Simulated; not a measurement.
Calculated with an electronic-structure code: Sc₂SO₂, relaxation

Run with:

```bash
dft run input.yaml --threads 2 --pin off --max-ram 3584MiB --backend cpu --events-out ev --progress --plain --runs-dir out
```

input.yaml:

```yaml
crystal:
  lattice:
    - [1.772775, 3.070533, 0.0]
    - [-1.772775, 3.070533, 0.0]
    - [0.0, 0.0, 12.611303]
  atoms:
    - { symbol: O, position: [0.3333, 0.3334, 0.0661] }
    - { symbol: O, position: [0.6666, 0.6667, 0.5661] }
    - { symbol: O, position: [0.3333, 0.3334, 0.4339] }
    - { symbol: O, position: [0.6667, 0.6667, 0.9339] }
    - { symbol: S, position: [0.0, 0.0, 0.25] }
    - { symbol: S, position: [0.0, 0.0, 0.75] }
    - { symbol: Sc, position: [0.3333, 0.3334, 0.89298] }
    - { symbol: Sc, position: [0.6666, 0.6667, 0.39298] }
    - { symbol: Sc, position: [0.3333, 0.3334, 0.60702] }
    - { symbol: Sc, position: [0.6667, 0.6667, 0.10702] }
  symmetry: { tolerance: 0.0003 }
kpoints:
  mp_grid: { grid: [8, 8, 2], shift: [0, 0, 0] }
magnetization:
  spin_polarized: false
scf:
  occupations: { method: fermi_dirac, width: 0.0234 }
  lower_state_search: "off"
hamiltonian:
  pseudopotentials: { kind: paw }
  xc: pbe
basis:
  ecutwfc: 420
  fft_grid_basis: typed
relax:
  max_steps: 80
  cell: { p_target: 0.0 }
  f_tol: 0.03
output:
  forces: true
  stress: true
  eigenvalues: true
  bader: true
  populations: true
  elf: true
  write_potential: true
  volumetric_format: npy
  dos:
    e_range: [-12, 8]
    de: 0.05
    projected: { site_lists: { O: [O], S: [S], Sc: [Sc] } }
checkpoint:
  read: saved_state
```

Origin of the cell: a database entry, scaled a little.

The saved state is a converged single point of the same cell.

Steps («new basis» is an SCF on plane waves selected anew at the same cell):

| step | ΔF (meV/atom) | max force component (eV/Å) | P (GPa) | volume (Å³) | SCF iterations | step was |
| --- | --- | --- | --- | --- | --- | --- |
| 1 | 0.0 | 0.073 | -0.39 | 137.30 | 5 | accepted |
| 2 | -0.1 | 0.028 | -0.10 | 137.09 | 5 | accepted |
| 3 | -0.2 | 0.023 | 0.00 | 136.98 | 4 | accepted |
| 4 | -0.2 | 0.010 | 0.05 | 136.98 | 5 | accepted |
| 5 | -0.2 | 0.003 | -0.01 | 137.03 | 5 | accepted |
| 6 | -0.2 | 0.003 | -0.02 | 137.03 | 6 | new basis |

The starting structure.

Space group P6_3/mmc (No. 194); the run's cell has a = 3.546 Å, b = 3.546 Å, c = 12.611 Å, α = 90.00°, β = 90.00°, γ = 60.00°. Shortest distances: O–Sc 2.11 Å, O–O 2.64 Å, S–Sc 2.73 Å, O–S 3.09 Å, Sc–Sc 3.39 Å, S–S 3.55 Å.

After:

Space group P6_3/mmc (No. 194); the run's cell has a = 3.544 Å, b = 3.544 Å, c = 12.598 Å, α = 90.00°, β = 90.00°, γ = 60.00°. Shortest distances: O–Sc 2.11 Å, O–O 2.63 Å, S–Sc 2.73 Å, O–S 3.10 Å, Sc–Sc 3.38 Å, S–S 3.54 Å.

```yaml
crystal:
  lattice:
    - [1.77201, 3.06921, 0.00000]
    - [-1.77201, 3.06921, 0.00000]
    - [0.00000, 0.00000, 12.59752]
  atoms:
    - { symbol: O, position: [0.33333, 0.33333, 0.06558] }
    - { symbol: O, position: [0.66667, 0.66667, 0.56558] }
    - { symbol: O, position: [0.33333, 0.33333, 0.43442] }
    - { symbol: O, position: [0.66667, 0.66667, 0.93442] }
    - { symbol: S, position: [0.00000, 0.00000, 0.25000] }
    - { symbol: S, position: [0.00000, 0.00000, 0.75000] }
    - { symbol: Sc, position: [0.33333, 0.33333, 0.89323] }
    - { symbol: Sc, position: [0.66667, 0.66667, 0.39323] }
    - { symbol: Sc, position: [0.33333, 0.33333, 0.60677] }
    - { symbol: Sc, position: [0.66667, 0.66667, 0.10677] }
```

```
Free energy lowered by                                                                 : 0.2 meV/atom
Volume change                                                                          : -0.20 %
Final pressure                                                                         : -0.02 GPa
Relaxation steps listed                                                                : 6
Formation energy (elements under the same functional, gases as molecules, uncorrected) : -3.034 eV/atom
```

Caveats: the relaxation held the start's symmetry, so the end may be a saddle point.

It ran for 67 s on 2 threads of Arm Neoverse V1 (shared host), peak memory 0.49 GiB, from a saved density.
